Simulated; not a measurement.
**ScB₂: a fit and a missing row**

ScB₂, P6/mmm, a = 3.143 Å, c = 3.525 Å. The structure is a COD entry; whether it is the stable form wasn't checked. The program: r2SCAN, PAW, 500 eV, Γ-centred 18×18×12 mesh on 3 atoms, Gaussian smearing 0.10 eV; no spin polarisation. Shape and atoms are relaxed at each volume; pressure is positive in compression.

| V (Å³/atom) | P (GPa) |
| --- | --- |
| 8.844 | 31.75 |
| 9.145 | 22.00 |
| 9.446 | 13.58 |
| 9.748 | 6.31 |
| 10.049 | 0.02 |
| 10.351 | -5.43 |
| 10.652 | -10.16 |
| 11.054 | ? |

**Question.** Take V0 = 10.049 Å³/atom, count pressures from its P0 = 0.02 GPa, fit the third-order Birch–Murnaghan form to the other rows, and predict the missing pressure.

**Answer.** With the Eulerian strain f = ½[(V0/V)^(2/3) − 1] and y = (P − P0)/[3f(1 + 2f)^(5/2)], the form is the line y = B0 + 1.5 B0 (B0′ − 4) f. Rows (f, y): 0.04444, 192.4; 0.03243, 193.1; 0.02106, 193.6; 0.01024, 194.6; -0.00977, 195.3; -0.01905, 196.3. Means f = 0.01322, y = 194.22; Σ(Δf)² = 0.002984, ΣΔfΔy = -0.1763; the slope is their ratio. y = 195.0 − 59.08 f GPa, so B0 = 195.0 GPa and B0′ = 4 + 2 × (-59.08)/(3 × 195.0) = 3.80. At V = 11.054, f = -0.03078, y = 196.82 and P = -15.49 GPa. The run gave -15.49 GPa, the same to the digits shown. The form still works here, 22 % of the fitted range beyond its end.

Wall-clock times with 3 atoms in the input, where recorded: r2SCAN cell relaxation, 47 s; r2SCAN fixed-volume relaxation (7 runs), 49 to 67 s each. They ran on one thread of Arm Neoverse V1. Each time covers all that its run computed. The hosts were shared, so the times are rough. The program was a development build.
